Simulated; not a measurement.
A run on NbP₂ that went wrong

Someone meant to compute NbP₂ with PBEsol, plane waves and PAW and wrote this input.

```yaml
crystal:
  lattice:
    - [4.4440017392, -1.6518649596, 0.0]
    - [4.4440017392, 1.6518649596, 0.0]
    - [-3.6822424675, 0.0, 6.6228937678]
  atoms:
    - { symbol: Nb, position: [0.84014981, 0.84014981, 0.79883344] }
    - { symbol: Nb, position: [0.15985019, 0.15985019, 0.20116656] }
    - { symbol: P, position: [0.59729157, 0.59729157, 0.90151873] }
    - { symbol: P, position: [0.40270843, 0.40270843, 0.09848127] }
    - { symbol: P, position: [0.13267672, 0.13267672, 0.52639047] }
    - { symbol: P, position: [0.86732328, 0.86732328, 0.47360953] }
basis:
  ecutwfc: 420
kpoints:
  mp_grid: { grid: [12, 12, 6] }
hamiltonian:
  xc: pbesol
scf:
  occupations: { method: gaussian, width: 0.1 }
  max_iter: 2
output:
  forces: true
  stress: true
  eigenvalues: true
```

Command:

```bash
dft run input.yaml --threads 1 --pin off --max-ram 2560MiB --backend cpu --events-out ev --progress --plain --runs-dir out
```

From the log (HF is the Harris–Foulkes energy, dr2 the density residual in eV):

```text
Pseudopotential: Nb, paw, valence charge 13, recommended cutoff 420 eV (normal)
Pseudopotential: P, paw, valence charge 5, recommended cutoff 420 eV (normal)
Crystal: 6 atoms, lattice volume = 97.236 Å³
Basis set: ecut = 420 eV, 1899 PW (Γ), exchange–correlation on 64×64×108 points (8 copies of the dense FFT grid, shifted against one another)
Bands: 29, of which v1, the nominal top of the filled ones, is band 23 counted from 1 (22 counted from 0)
Symmetry: 4 space group operations
Space group: C2/m (ITA 12), of the structure as read, at distance tolerance 4.6e-5 Å
k-points: 242 of 864
PAW frozen core: Nb, regenerated for the run's functional, and the local potential with it (the file was generated under x = pbe(κ = 0.804, μ = 0.2195), c = pbe(β = 0.0667))
PAW frozen core: P, regenerated for the run's functional, and the local potential with it (the file was generated under x = pbe(κ = 0.804, μ = 0.2195), c = pbe(β = 0.0667))
Initial density: superposition of atomic densities, corrected by the library's trained network
SCF iter   1: HF=-11955.782509 eV  Δρ=6.29e-3  dr2=4.34e-2
SCF iter   2: HF=-11955.780649 eV  Δρ=3.54e-3  dr2=1.50e-2
Error: did not converge after 2 iterations: dr2 = 1.50e-2 (threshold 1.00e-7), under the density mixer `msr1`, which `scf.mixing.algorithm: auto` chose by the deck's other keys (type `scf.mixing.algorithm: msr1` to keep it); raise `scf.max_iter`, which need not help a stalled SCF …
```

Question: Why did this happen?

Answer: The fault is too few SCF iterations allowed. The limit came before the density residual met its threshold. The cure is a higher or no limit.

Fix:

```diff
 scf:
-  max_iter: 2
```

With the mended input the run converges and gives no gap, a largest force of 0.319 eV/Å.

The mended run took 36 s on 1 thread of Intel(R) Xeon(R) Processor @ 2.70GHz, on a shared host, peak memory 0.73 GiB.